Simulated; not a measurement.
**MnSe: the effect of functional**

The system is MnSe.

```
Se Mn
1.0
     0.00000    2.85060    2.85060
     2.85060    0.00000    2.85060
     2.85060    2.85060    0.00000
Se Mn
1 1
Cartesian
  4.2759 4.2759 4.2759
  0.0000 0.0000 0.0000
```

The cell isn't the ideal one: volume scaled by 0.94.

Alike in all runs:

| Quantity | Value |
| --- | --- |
| Program | unnamed code |
| Task | single point |
| Potentials or basis | built-in PAW |
| k mesh | 8 × 8 × 8 |
| Occupations | fermi-dirac, width 0.05 eV |
| Spin | collinear spin, ferromagnetic start |
| Starting moments | [0.0, 4.0] μB |

```csv
functional,cutoff,gap on the mesh (eV),pressure (GPa),moment (μB)
LDA,420 eV (not typed: the program's choice for these potentials),?,?,?
PBEsol,420 eV (not typed: the program's choice for these potentials),none,2.3,4.71
r2SCAN,500 eV (not typed: the program's choice for these potentials),0.13,8.1,4.99
```

Q: What does the run with functional LDA give?

A: gap on the mesh none; pressure -1.2 GPa; moment 4.58 μB.

Caveats: a cell with one magnetic atom can't hold antiferromagnetic order, which such compounds often take; the PAW data sets come from PBE, with cores solved anew for the run's functional, which leaves a small shift of forces and pressure; semilocal functionals often make such compounds metallic where correlation or magnetic order opens a gap, which also shifts bond lengths (some runs); the magnetic or orbital state may not be the lowest (some runs).

A k mesh can miss the band edges.

A gap of «none» marks a metal or a gap under the smearing width.

Wall-clock times with 2 atoms in the input: LDA single point, 4.6 s on 2 threads of Arm Neoverse V1; PBEsol single point, 4.7 s on 2 threads of Arm Neoverse V2; r2SCAN single point, 18 s on one thread of Intel Xeon at 2.3 GHz. Launch command of the longest: `dft run input.yaml --threads 1 --pin off --max-ram 3584MiB --backend cpu --events-out ev --progress --plain --runs-dir out`. Each time covers all that its run computed. The hosts were shared, and the program was a development build.
